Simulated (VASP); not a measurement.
# Al₂O₃: relaxation of the cell

Al₂O₃, Cmc2_1 (no. 36), 10 atoms in the cell. PBE; PAW potentials Al, O (PBE set).

The cell is changed on purpose: volume scaled by 1.06.

What the run is for: cell; Relaxation passes: 3.

## Input

INCAR.step1:
```
SYSTEM = Al2O3
ALGO = Normal
EDIFF = 1E-7
EDIFFG = -0.002
EFERMI = MIDGAP
ENCUT = 840
GGA = PE
GGA_COMPAT = .FALSE.
IBRION = 2
ISIF = 3
ISMEAR = 0
KPAR = 8
LASPH = .TRUE.
LCHARG = .FALSE.
LREAL = .FALSE.
LWAVE = .FALSE.
NELM = 120
NELMIN = 4
NSW = 80
POTIM = 0.5
PREC = Accurate
SIGMA = 0.03
```

INCAR.step4, as INCAR.step1 but for:
```
- EDIFFG = -0.002
- IBRION = 2
- ISIF = 3
- NELMIN = 4
- NSW = 80
- POTIM = 0.5
+ ISIF = 2
```

KPOINTS:
```
Automatic mesh
0
Gamma
  6 6 6
  0 0 0
```

POSCAR.step1:
```
Al2O3
1.0
    4.9303973788     -2.8061463227      0.0000000000
    4.9303973788      2.8061463227      0.0000000000
    0.0000000000      0.0000000000      5.0211169199
Al O
4 6
Direct
    0.0076710200      0.3286367800      0.9317722300
    0.6713632200      0.9923289800      0.9317722300
    0.3286367800      0.0076710200      0.4317722300
    0.9923289800      0.6713632200      0.4317722300
    0.2191017900      0.7808982100      0.4891512000
    0.1010628700      0.3411639900      0.5875221700
    0.6588360100      0.8989371300      0.5875221700
    0.3411639900      0.1010628700      0.0875221700
    0.8989371300      0.6588360100      0.0875221700
    0.7808982100      0.2191017900      0.9891512000
```

Commands (each step's output is kept before the next begins):
```
cat potpaw_PBE.64/Al/POTCAR potpaw_PBE.64/O/POTCAR > POTCAR
cp INCAR.step1 INCAR
cp POSCAR.step1 POSCAR
mpirun -np 8 vasp_std > vasp.out
cp CONTCAR POSCAR
mpirun -np 8 vasp_std > vasp.out
cp CONTCAR POSCAR
mpirun -np 8 vasp_std > vasp.out
cp CONTCAR POSCAR
cp INCAR.step4 INCAR
mpirun -np 8 vasp_std > vasp.out
```

## Result

- Volume (A^3): 135.618
- Pressure left (GPa): 0.00
- Ionic steps: 35
- SCF steps in all: 247

Ionic steps, some left out (each pass sets up its plane waves anew for its first cell):

| Pass | Energy (eV) | Largest force (eV/A) | Volume (A^3/atom) | Pressure (GPa) | SCF steps |
|---|---|---|---|---|---|
| 1 | -74.37405 | 0.2612 | 13.8938 | -3.95 | 16 |
| 1 | -74.42170 | 0.2245 | 13.5845 | -0.48 | 10 |
| 1 | -74.42524 | 0.0311 | 13.5293 | -0.03 | 9 |
| 1 | -74.42539 | 0.0215 | 13.5195 | 0.09 | 5 |
| 1 | -74.42562 | 0.0252 | 13.5281 | 0.02 | 6 |
| 1 | -74.42565 | 0.0357 | 13.5329 | -0.02 | 6 |
| 1 | -74.42578 | 0.0305 | 13.5364 | -0.01 | 5 |
| 1 | -74.42580 | 0.0286 | 13.5382 | 0.00 | 5 |
| 1 | -74.42601 | 0.0216 | 13.5434 | 0.02 | 8 |
| 1 | -74.42616 | 0.0176 | 13.5558 | 0.02 | 6 |
| 1 | -74.42621 | 0.0080 | 13.5614 | 0.00 | 6 |
| 1 | -74.42625 | 0.0098 | 13.5633 | -0.02 | 5 |
| 1 | -74.42626 | 0.0034 | 13.5624 | -0.00 | 4 |
| 1 | -74.42626 | 0.0031 | 13.5620 | 0.00 | 4 |
| 1 | -74.42627 | 0.0027 | 13.5625 | 0.00 | 5 |
| 1 | -74.42627 | 0.0019 | 13.5633 | -0.00 | 4 |
| 2 | -74.42499 | 0.0019 | 13.5633 | -0.02 | 16 |
| 2 | -74.42499 | 0.0055 | 13.5601 | 0.02 | 4 |
| 2 | -74.42499 | 0.0020 | 13.5618 | 0.00 | 4 |
| 3 | -74.42498 | 0.0019 | 13.5618 | 0.00 | 15 |

The volume after each pass is 13.5633, 13.5618, 13.5618 A^3/atom.

VASP 6.6.1 took 828 s on 8 cores (Intel Xeon 6975P-C (Granite Rapids)), a shared host.
